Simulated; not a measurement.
**Structure search for Fe2As**

Theory: DFT PBE, scalar-relativistic, plane waves, PAW. All cells share a 420 eV cutoff and Γ-centred k meshes spaced at most about 0.3 Å⁻¹ (about 0.25 or finer for metals, 2π included). Spin is collinear in cells that carry moments; the others ran without spin or lost their moments.

Energies over the elements count from the elements' standard structures at the same level, with no fitted energy shifts.

Temperature and zero-point effects are left out. Only the structures computed here compete, so a lower one can exist. Weakly bound directions are ill-defined at this level, which has no dispersion term (P4/nmm at 14.6 Å³/atom), and this can change margins and order among such cells. The reference form of As is held partly by dispersion forces, which this level lacks. The magnetic state reached may not be the lowest.

Invented guesses and database cells were relaxed alike, and ends that match in structure, energy and magnetic state were merged. ΔE counts from the first row. Coordination counts As atoms around Fe (those within 1.25 times the shortest such distance or 1.15 times the sum of covalent radii; a plus sign parts nearer from farther groups; a slash parts the counts of unlike sites). The ends were matched against large subsets of the Crystallography Open Database and the Materials Project, so a missing match doesn't prove that a structure is unreported.

```json
{"#": "1", "reached from": "a cell as deposited in COD", "type and space group": "Cu2Sb, P4/nmm (No. 129)", "atoms": "6", "Å³/atom": "13.0", "coordination": "Fe 4/5", "ΔE (meV/atom)": "0", "gap on mesh (eV)": "0.00", "moments": "parallel, 1.7 μB", "in databases": "COD"}
{"#": "2", "reached from": "Ta2Se type (P4/nmm)", "type and space group": "P4/nmm (No. 129)", "atoms": "6", "Å³/atom": "14.6", "coordination": "Fe 1/4", "ΔE (meV/atom)": "28", "gap on mesh (eV)": "0.00", "moments": "parallel, 2.3 μB", "in databases": "no match"}
{"#": "3", "reached from": "Mn2As type (P4/nmm)", "type and space group": "Cu2Sb, P4/nmm (No. 129)", "atoms": "6", "Å³/atom": "12.2", "coordination": "Fe 4/1+4", "ΔE (meV/atom)": "135", "gap on mesh (eV)": "0.00", "moments": "none", "in databases": "loose match only"}
{"#": "4", "reached from": "random cell", "type and space group": "P-3m1 (No. 164)", "atoms": "3", "Å³/atom": "12.5", "coordination": "Fe 3", "ΔE (meV/atom)": "173", "gap on mesh (eV)": "0.00", "moments": "parallel, 1.8 μB", "in databases": "no match"}
```

The lowest: Space group P4/nmm (No. 129), tetragonal, a = 3.671 Å, c = 5.777 Å. Fe on a site of symmetry -4m2 is surrounded by 4 As at 2.39 Å and 8 Fe at 2.58–2.60 Å; Fe on a site of symmetry 4mm is surrounded by 1 As at 2.43 Å, 4 Fe at 2.58 Å and 4 As at 2.61 Å; around As lie 5 Fe at 2.39–2.43 Å and 4 Fe at 2.61 Å. Its energy over the elements is −0.06 eV/atom. It is a structure that the Crystallography Open Database (COD) lists.

```
Fe As
1.0
     3.67146    0.00000    0.00000
     0.00000    3.67146    0.00000
     0.00000    0.00000    5.77693
Fe As
4 2
Direct
  0.00000 0.00000 0.00000
  0.50000 0.50000 0.00000
  0.00000 0.50000 0.31452
  0.50000 0.00000 0.68548
  0.00000 0.50000 0.73458
  0.50000 0.00000 0.26542
```

The second: Space group P4/nmm (No. 129), tetragonal, a = 2.968 Å, c = 9.959 Å. Fe on its first site is surrounded by 4 As at 2.49 Å, 4 Fe at 2.50 Å, 1 Fe at 2.75 Å and 4 Fe at 2.97 Å; around Fe on its second site lie 8 Fe at 2.50–2.53 Å, 1 As at 2.69 Å, 1 Fe at 2.75 Å and 4 Fe at 2.97 Å; around As lie 4 Fe at 2.49 Å, 1 Fe at 2.69 Å and 4 As at 2.97 Å. Counting As atoms around Fe, the first has Fe 4/5 and the second has Fe 1/4. Cells relaxed within their symmetry can be saddle points. Some structure types and database cells were kept out of the candidates from the start, so a known form may be missing.
